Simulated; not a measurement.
Clean, relaxed (010) surface of TiSi$_{2}$, space group Cmcm (No. 63) (top face towards +c; atoms held fixed, by place in the list: 1, 2, 3, 4, 5, 6):

```yaml
crystal:
  lattice:
    - [3.51705, 0.00000, 0.00000]
    - [0.00000, 3.55562, 0.00000]
    - [0.00000, 0.00000, 28.38289]
  atoms:
    - { symbol: Si, position: [0.00000, 0.25000, 0.29948] }
    - { symbol: Si, position: [0.50000, 0.75000, 0.29974] }
    - { symbol: Ti, position: [0.50000, 0.25000, 0.36898] }
    - { symbol: Si, position: [0.00000, 0.75000, 0.38897] }
    - { symbol: Si, position: [0.00000, 0.25000, 0.44539] }
    - { symbol: Ti, position: [0.50000, 0.75000, 0.46538] }
    - { symbol: Si, position: [0.50000, 0.25000, 0.53509] }
    - { symbol: Si, position: [0.00000, 0.75000, 0.53560] }
    - { symbol: Ti, position: [0.00000, 0.25000, 0.60438] }
    - { symbol: Si, position: [0.50000, 0.75000, 0.62815] }
    - { symbol: Si, position: [0.50000, 0.25000, 0.69037] }
    - { symbol: Ti, position: [0.00000, 0.75000, 0.69557] }
```

Method: DFT PBEsol, scalar-relativistic, plane waves, PAW. Cutoff 420 eV; k points 8×8×1 on the computed 12-atom cell (Γ-centred); Gaussian smearing, width 0.10 eV; no spin polarisation. A dipole correction removes the field between periodic images along c.

F (atom) is put at the bridge (Si-Ti) at (0.25, 0.00) site, one adsorbate per 12.5 Å², and relaxed. E_ads counts from the clean slab and the free adsorbate (spin-polarised where it has unpaired electrons); negative means bound. Heights count from the highest slab atom after relaxation. Bonded neighbours lie within 1.25 times the sum of covalent radii (1.35 for H) and, on that scale, within 12 % of the closest. With the adsorbate the cell is lengthened along c to keep the vacuum.

Q: How strongly does it bind, and where does its anchoring atom end?

A: -5.87 eV; at (0.01, 0.75), 1 bonded neighbour (Ti).

Q: How high does its anchoring atom sit over the highest slab atom, and what is the shortest contact with the surface?

A: 1.75 Å; F–Ti 1.75 Å.

Q: The clean face has a work function of 3.73 eV. How does the adsorbate change it?

A: By +2.76 eV.

Each end is the local minimum or symmetric point that its start leads to.

Spin polarisation was left out, and a magnetic state may lie lower.

The reference crystal is a form of TiSi2, which isn't its usual structure.

Wall times, where recorded: PBEsol cell relaxation (6 atoms), 94 s on one thread; PBEsol single point, 2.4 min on 4 threads; PBEsol relaxation (4 runs, 12 to 13 atoms), 4.1 to 14 min each on one thread. They ran on various AMD EPYC and Intel Xeon processors (where recorded). Launch command of the longest: `dft run input.yaml --threads 1 --pin off --max-ram 2560MiB --backend cpu --events-out ev --progress --plain --runs-dir out`. The times give a sense of scale, and aren't a controlled comparison. Some hosts were shared, so the times are rough. The program was a development build.
